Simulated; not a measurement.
## KLaGeSe₄: Ge-73 NMR of the central transition

Cell: a Materials Project structure (computed, not necessarily an observed phase).

Space group P2_1 (No. 4); a = 6.9997, b = 7.1258, c = 9.2011 Å, β = 107.64°.

| site | Wyckoff | site symmetry | x | y | z |
| --- | --- | --- | --- | --- | --- |
| K | 2a | 1 | 0.7420 | 0.4917 | 0.9366 |
| La | 2a | 1 | 0.7669 | 0.5029 | 0.4459 |
| Ge | 2a | 1 | 0.2174 | 0.4709 | 0.3172 |
| Se7 | 2a | 1 | 0.5817 | 0.9177 | 0.4254 |
| Se9 | 2a | 1 | 0.0126 | 0.7448 | 0.2836 |
| Se11 | 2a | 1 | 0.0289 | 0.7279 | 0.7305 |
| Se13 | 2a | 1 | 0.4179 | 0.4674 | 0.1532 |

One atom of each set is listed.

Level of theory: DFT, PBE, plane waves and PAW, scalar-relativistic, 420 eV cutoff, Γ-centred 4×4×3 k-points, Fermi–Dirac smearing 0.02 eV.

Ge-73 has I = 9/2 and Q = -196.0 mb (Pyykkö 2018); at 21.1 T its Larmor frequency is ν₀ = 31.4 MHz. Only the quadrupole interaction is simulated: positions count from each site's isotropic chemical shift, and J coupling is left out, as are shift anisotropy and dipolar coupling, which fast spinning averages.

Simulated pattern of one Ge site (fast magic-angle spinning, Gaussian broadening 0.6 kHz):

| offset (kHz) | height |
| --- | --- |
| -10.48 | 0 |
| -10.00 | 5 |
| -9.53 | 9 |
| -9.06 | 10 |
| -8.59 | 17 |
| -8.11 | 26 |
| -7.64 | 28 |
| -7.17 | 31 |
| -6.70 | 34 |
| -6.22 | 40 |
| -5.75 | 61 |
| -5.28 | 100 |
| -4.81 | 90 |
| -4.33 | 84 |
| -3.86 | 94 |
| -3.39 | 86 |
| -2.92 | 67 |
| -2.44 | 56 |
| -1.97 | 50 |
| -1.50 | 45 |
| -1.03 | 42 |
| -0.56 | 36 |
| -0.08 | 15 |
| 0.39 | 1 |

Question: Which |C_Q| and η does the pattern imply?

Answer: The pattern spans 9.86 kHz before broadening and its centre of gravity is at -4.27 kHz, which fixes P_Q; the places of the horns and steps fix η. That gives P_Q = 9.84 MHz, |C_Q| = 9.19 MHz and η = 0.66. The sign of C_Q can't be read from the pattern.

The run took 2.3 min of wall time (2.4 min of CPU time) and 1.1 GiB at its peak, on 1 thread of Arm Neoverse V2 (aarch64; 8 cores open to the job, memory cap 2.5 GiB, no GPU), a shared host with a load of 0.5 a core.
